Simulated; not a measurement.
KI (Fm-3m): PBEsol against r²SCAN and LDA

```yaml
crystal:
  lattice:
    - [0.00000, 3.50248, 3.50248]
    - [3.50248, 0.00000, 3.50248]
    - [3.50248, 3.50248, 0.00000]
  atoms:
    - { symbol: K, position: [0.00000, 0.00000, 0.00000] }
    - { symbol: I, position: [0.50000, 0.50000, 0.50000] }
```

This cell (42.97 Å³ an atom) was relaxed by PAW under PBEsol, and each functional gets its own cell relaxed so. Quantity: Kohn-Sham band edges (generalised Kohn-Sham for r²SCAN; the gap between refined extrema, the direct gap on the fine mesh).

Runs: (1) PBEsol, all-electron LAPW, scalar-relativistic; k mesh 6×6×6, fixed occupations, basis error target 1 meV/atom. (2) r²SCAN, all-electron LAPW, scalar-relativistic; k mesh 6×6×6, fixed occupations, basis error target 1 meV/atom. (3) LDA, all-electron LAPW, scalar-relativistic; k mesh 6×6×6, fixed occupations, basis error target 1 meV/atom.

Under PBEsol: gap = 3.87 eV, least direct gap = 3.87 eV, electron conductivity mass = 0.318 mₑ, ε∞ without local fields (PAW) = 3.35.

Question: Which way does r²SCAN move the volume, and by how much?

Answer: a = 7.092 Å, 44.59 Å³ an atom: 3.8 % larger.

Question: What does r²SCAN give for these quantities?

Answer: 

```
                     quantity    PBEsol    r²SCAN  change
                          gap   3.87 eV   4.58 eV   +18 %
             least direct gap   3.87 eV   4.58 eV   +18 %
   electron conductivity mass  0.318 mₑ  0.339 mₑ    +7 %
ε∞ without local fields (PAW)      3.35      2.99   -11 %
```

Question: Which way does LDA move the volume, and by how much?

Answer: a = 6.823 Å, 39.70 Å³ an atom: 7.6 % smaller.

Question: What does LDA give for these quantities?

Answer: 

| quantity | PBEsol | LDA | change |
| --- | --- | --- | --- |
| gap | 3.87 eV | 3.86 eV | under 1 % |
| least direct gap | 3.87 eV | 3.86 eV | under 1 % |
| electron conductivity mass | 0.318 mₑ | 0.295 mₑ | -7 % |
| ε∞ without local fields (PAW) | 3.35 | 3.58 | +7 % |

Caveats: no spin-orbit coupling on heavy atoms; semilocal gaps are low, and light masses and ε∞ follow the gap.

Timing: 9 timed runs behind this (inputs of 2 atoms) took 4.5 s to 1.9 min of wall time each (median 44 s), on one thread of Arm Neoverse V1 or Intel Xeon Platinum 8259CL (Skylake/Cascade Lake). Of these: LDA band structure (2 runs), 41 to 44 s each; PBEsol band structure (2 runs), 48 to 51 s each; r2SCAN band structure (2 runs), 45 s to 1.9 min each. Launch command: `dft run input.yaml --threads 1 --pin off --max-ram 3072MiB --backend cpu --events-out ev --progress --plain --runs-dir out`. Each time covers all that its run computed. The hosts were shared with other jobs. The program was a development build.
